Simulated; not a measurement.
## What moves the pressure of CdAg?

```xyz
2
Lattice="3.3300 0.0000 0.0000 0.0000 3.3300 0.0000 0.0000 0.0000 3.3300" Properties=species:S:1:pos:R:3 pbc="T T T"
Cd    1.6650    1.6650    1.6650
Ag    0.0000    0.0000    0.0000
```

Atom numbers follow the list: Cd1, Ag2.

The cell is COD entry 9008796, as deposited and not checked against the literature; nothing was relaxed.

These are results of an electronic-structure code, DFT, PBE, all-electron LAPW, scalar-relativistic, not measurements.

Settings: a Γ-centred 10×10×10 k mesh, Fermi–Dirac smearing of 0.03 eV, basis error target 0.25 meV/atom, no spin polarisation.

In this reference run the pressure is 4.2 GPa (positive in compression). Each change below is made alone, on the same k mesh, with fractional coordinates held unless an atom is moved; x, y and z are the Cartesian axes.

(1) Order the changes by the shift of the pressure, most negative first.
A. no relativity
B. functional lda
C. volume scaled by 1.03
D. volume scaled by 0.97
E. functional pbesol
F. spin-orbit coupling on

## Answers

(1) B (-10.1 GPa), E (-6.1 GPa), C (-2.7 GPa), F (-0.1 GPa), D (+3.3 GPa), A (+5.8 GPa).

Run times: 7 timed runs behind this (inputs of 2 atoms) needed 16 s to 5.1 min of wall time each (median 20 s), on one thread (processor not recorded). The program was a development build.
